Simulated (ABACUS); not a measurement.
Write the native input for ABACUS 3.10.1 that does the following.

- Task: single point
- Functional: PBEsol
- Potentials or basis: PseudoDojo NC SR 0.4.1 PBEsol standard
- Cutoff: 1143 eV
- Density cutoff: 4572 eV
- Basis: plane waves
- k mesh: 10 × 10 × 6
- Occupations: fermi-dirac, width 0.05 eV
- Spin: no spin polarisation
- Radial cutoff of the potentials (pseudo_rcut): 7 bohr
- SCF threshold on the density: 1e-08
- Max SCF steps: 100
- Eigensolver: dav
- Mixing: broyden
- Mixing share: 0.7
- Symmetry key: 1

The system is NbRu.

```xyz
2
Lattice="2.3289 -1.6371 0.0000 2.3289 1.6371 0.0000 -0.0145 0.0000 4.2371" Properties=species:S:1:pos:R:3 pbc="T T T"
Ru    2.3649    0.0060    2.1516
Nb   -0.0015   -0.0192    0.0467
```

The cell comes from a database or a generator and needn't be the stable form of this composition.

The cell isn't the ideal one: atoms moved at random, drawn with an rms of 0.05 Å.

One way to write it, as run:

INPUT

```
INPUT_PARAMETERS
suffix              NbRu
calculation         scf
basis_type          pw
pseudo_dir          ./
symmetry            1
dft_functional      pbesol
ecutwfc             84
pseudo_rcut         7
nspin               1
nbands              19
ks_solver           dav
smearing_method     fd
smearing_sigma      0.00367493
scf_thr             1e-08
scf_nmax            100
mixing_type         broyden
mixing_beta         0.7
cal_force           1
cal_stress          1
kpar                4
```

STRU

```
ATOMIC_SPECIES
Ru 101.0700 Ru.upf
Nb 92.9064 Nb.upf

LATTICE_CONSTANT
1.8897261246

LATTICE_VECTORS
2.3289332520 -1.6371250000 0.0000000000
2.3289332520 1.6371250000 0.0000000000
-0.0144865691 0.0000000000 4.2370870204

ATOMIC_POSITIONS
Direct

Ru
0.0
1
0.5074790000 0.5111380000 0.5078130000 1 1 1

Nb
0.0
1
0.0055600000 -0.0061450000 0.0110220000 1 1 1
```

KPT

```
K_POINTS
0
Gamma
10 10 6 0 0 0
```

Potentials or basis: PseudoDojo NC SR 0.4.1 PBEsol standard, plane waves.

Launch:

```bash
$ OMP_NUM_THREADS=1 mpirun -np 4 abacus > log
```

Results of the run:

```json
{
 "Pressure": "-9.9 GPa",
 "Largest force": "0.192 eV/Å",
 "Band gap on the k mesh": "none (metal or under the smearing width)"
}
```

Wall time 42 s on 4 MPI ranks on AMD EPYC 7R43 64-Core Processor (Zen 3) (shared host), peak memory 0.6 GiB a rank.
